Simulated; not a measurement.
# A crystal of composition GeCl4 at more than one level of theory

Plane-wave PAW calculations, scalar-relativistic unless spin-orbit coupling is named; Γ-centred meshes, relaxations with the symmetry kept. Pressure is positive in compression. No spin polarisation at the first level.

Cutoff 420 eV; k points 2×4×2 on the computed 20-atom cell (Γ-centred); Gaussian smearing, width 0.02 eV; no spin polarisation.

Structure relaxed with PBE+D3(BJ):

```xyz
20
Lattice="9.6929 0.0000 0.0500 0.0000 6.4739 0.0000 -2.1626 0.0000 9.5307" Properties=species:S:1:pos:R:3 pbc="T T T"
Ge    1.0631    3.7275    6.0883
Ge    5.3858    0.4905    8.2578
Ge    6.4671    2.7464    3.4924
Ge    2.1444    5.9834    1.3230
Cl    1.9494    2.7219    4.4272
Cl    6.6621    5.9589    0.3882
Cl    5.5808    3.7519    5.1536
Cl    0.8681    0.5150    9.1925
Cl    2.4219    3.7110    7.7368
Cl    4.0271    0.4741    6.6092
Cl    5.1084    2.7629    1.8439
Cl    3.5032    5.9998    2.9715
Cl   -0.7351    2.7173    6.6489
Cl    7.1841    5.9543    7.6972
Cl    8.2654    3.7565    2.9319
Cl    0.3462    0.5196    1.8835
Cl    0.5982    5.7418    5.5492
Cl    5.8508    2.5049    8.7968
Cl    6.9321    0.7320    4.0315
Cl    1.6795    3.9690    0.7839
```

```csv
level,cell,cutoff (eV),k mesh,primitive cell,V (Å³/atom),P (GPa; residual where relaxed),gap on mesh (eV)
PBE+D3(BJ),relaxed,420,2×4×2,"a = 9.69 Å, b = 6.47 Å, c = 9.77 Å, α = 90.00°, β = 102.49°, γ = 90.00°",29.9,-0.01,3.89
PBEsol,relaxed,420,2×4×2,"a = 10.23 Å, b = 6.71 Å, c = 10.37 Å, α = 90.00°, β = 104.65°, γ = 90.00°",34.4,0.01,4.08
```

The volumes differ by 15 %: in a crystal of weakly bound units the cell follows the treatment of dispersion, and a level without it swells.

The start is a cell measured at 193 K (doi:10.1107/S0108270102010351), with 29.76 Å³ an atom; a static calculation leaves out thermal expansion, so the difference isn't the functional's error alone.

Cost: 2 runs of about 11 core-minutes in all, on Intel Xeon 6975P-C (Granite Rapids) (shared hosts).